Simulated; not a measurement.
A plane-wave DFT run (scalar-relativistic PAW potentials unless the input names others): input and command.

```yaml
crystal:
  lattice:
    - [-1.966753543, 1.966753543, 4.896836855]
    - [1.966753543, -1.966753543, 4.896836855]
    - [1.966753543, 1.966753543, -4.896836855]
  atoms:
    - { symbol: "Y", position: [0.0, 0.0, 0.0] }
    - { symbol: Si, position: [0.3872622643, 0.3872622643, 0.0] }
    - { symbol: Si, position: [0.6127377357, 0.6127377357, 0.0] }
    - { symbol: Pd, position: [0.75, 0.25, 0.5] }
    - { symbol: Pd, position: [0.25, 0.75, 0.5] }
basis:
  ecutwfc: 420
  ecutrho_ratio: 2
kpoints:
  mp_grid: { grid: [12, 12, 12] }
hamiltonian:
  xc: pbe
scf:
  occupations: { method: gaussian, width: 0.1 }
  max_iter: 75
output:
  forces: true
  eigenvalues: true
  stress: true
```

```bash
dft run input.yaml --threads 1 --pin off --max-ram 2560MiB --backend cpu --events-out ev --progress --plain --runs-dir out
```

Abridged log:
```
Warning: basis.ecutrho_ratio = 2 (ecutrho = 840 eV) is below the records' recommended 1680 eV
Basis set: ecut = 420 eV, 1493 PW (Γ), FFT grids on a1+a3, a2+a3, a3, exchange–correlation on 48×48×64 points (8 copies of the dense FFT grid, shifted against one another)
Bands: 33, of which v1, the nominal top of the filled ones, is band 28 counted from 1 (27 counted from 0)
Symmetry: 16 space group operations
k-points: 163 of 1728
SCF iter   1: F=—  HF=-19070.114600 eV  |F-HF|=—  |Δ(HF+E_count)|=         —  Δρ=2.48e-3  dr2=3.00e-3  ethr=1.77e-3  ⟨swp⟩=5.5  Hψ=21673  notcnv=0
SCF iter   2: F=—  HF=-19070.114782 eV  |F-HF|=—  |Δ(HF+E_count)|=   1.82e-4  Δρ=1.29e-3  dr2=1.50e-3  ethr=5.45e-6  ⟨swp⟩=2.7  Hψ=9733  notcnv=0
SCF iter   3: F=—  HF=-19070.114659 eV  |F-HF|=—  |Δ(HF+E_count)|=   1.23e-4  Δρ=6.51e-4  dr2=4.58e-4  ethr=2.74e-6  ⟨swp⟩=1.2  Hψ=5282  notcnv=0
SCF iter   4: F=—  HF=-19070.114562 eV  |F-HF|=—  |Δ(HF+E_count)|=   9.70e-5  Δρ=1.41e-4  dr2=2.04e-5  ethr=8.34e-7  ⟨swp⟩=2.0  Hψ=7617  notcnv=0
SCF iter   5: F=—  HF=-19070.114569 eV  |F-HF|=—  |Δ(HF+E_count)|=   6.79e-6  Δρ=3.56e-5  dr2=1.02e-6  ethr=3.71e-8  ⟨swp⟩=2.0  Hψ=8102  notcnv=0
SCF iter   6: F=-19070.114568 eV  HF=-19070.114569 eV  |F-HF|=2.67e-8  |Δ(HF+E_count)|=   5.05e-8  Δρ=9.02e-6  dr2=6.29e-8  ethr=1.82e-10  ⟨swp⟩=5.6  Hψ=22359  notcnv=0
SCF 1 converged in 6 iterations: F = -19070.114568 eV  dr2 = 6.29e-8
SCF converged after 6 iterations
Free energy (F): -19070.114568 eV
Harris-Foulkes:  -19070.114569 eV  (|F-HF|=2.67e-8)
Internal energy: -19070.103712 eV  (E = F + TS)
E sigma→0 (E₀):  -19070.109140 eV
Entropy (-TS):   -0.010857 eV (-2.171 meV/atom)
Fermi energy:    16.484672 eV
--- Forces (eV/Å), atoms counted from 1 ---
  atom   1  Y      0.00000000     0.00000000     0.00000000
  atom   2  Si     0.00000000     0.00000000    -0.00417829
  atom   3  Si     0.00000000     0.00000000     0.00417829
  atom   4  Pd     0.00000000     0.00000000     0.00000000
  atom   5  Pd     0.00000000     0.00000000     0.00000000
--- Stress (GPa, compression-positive) ---
       22.134554       0.000000       0.000000
        0.000000      22.134554       0.000000
        0.000000       0.000000      22.154044
  P = ⅓ Tr σ = 22.1411 GPa (221.411 kbar)
settings of this run that can trade accuracy for cost: basis.ecutrho_ratio < 4. Do not mix this run's numbers with those of runs without the same settings; the input reference describes each key
```

One setting here is unusual or wrong in general: a density cutoff too low for products of the waves, which reach up to 4 times the waves' cutoff (basis.ecutrho_ratio: not typed → 2). For this cell it did little harm to the result: the run converged in 6 SCF iterations with an energy at zero smearing 0.19 meV/atom below the reference's, pressure 22.14 GPa, largest force 0.004 eV/Å, no gap on the mesh. A reference run on usual settings, whose relaxation ended at this geometry, converged, and the end of its own relaxation has pressure 22.11 GPa, largest force 0.004 eV/Å, no gap on the mesh (its cell was held, or driven to that pressure on purpose).

It took 24 s on 1 thread of Arm Neoverse V2, with other jobs on the host, peak memory 0.57 GiB.